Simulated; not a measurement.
Crystal: GaP.

```
Ga P
1.0
     0.00000    2.72525    2.72525
     2.72525    0.00000    2.72525
     2.72525    2.72525    0.00000
Ga P
1 1
Direct
  0.00000 0.00000 0.00000
  0.75000 0.75000 0.75000
```

Base run:

```yaml
Program: an electronic-structure code
Functional: PBE
Potentials_or_basis: all-electron LAPW, scalar-relativistic
Cutoff: 278 eV (chosen from the basis error)
Basis_error_allowed: 0.001 eV/atom
k_mesh: 8 × 8 × 8
Occupations: fermi-dirac, width 0.05 eV
Spin: no spin polarisation
```

Its results: band gap on the k mesh 1.64 eV, indirect (least direct gap 1.83 eV); pressure 2.5 GPa.

Question: The run is repeated on the same cell with these changes: functional from PBE to r2SCAN. What comes out?

Answer: Band gap on the k mesh 1.90 eV, indirect (least direct gap 2.36 eV); pressure 0.1 GPa.

r2SCAN gives the wider gap, since meta-GGAs in the generalised Kohn-Sham scheme recover part of the derivative discontinuity.

A k mesh can miss the band edges.

Wall-clock times with 2 atoms in the input: PBE single point, 16 s on one thread of AMD EPYC 7R43 (Zen 3); r2SCAN band structure, 19 s on one thread of Arm Neoverse V1. Each time covers all that its run computed. The hosts were shared, so the times are rough. The program was a development build.
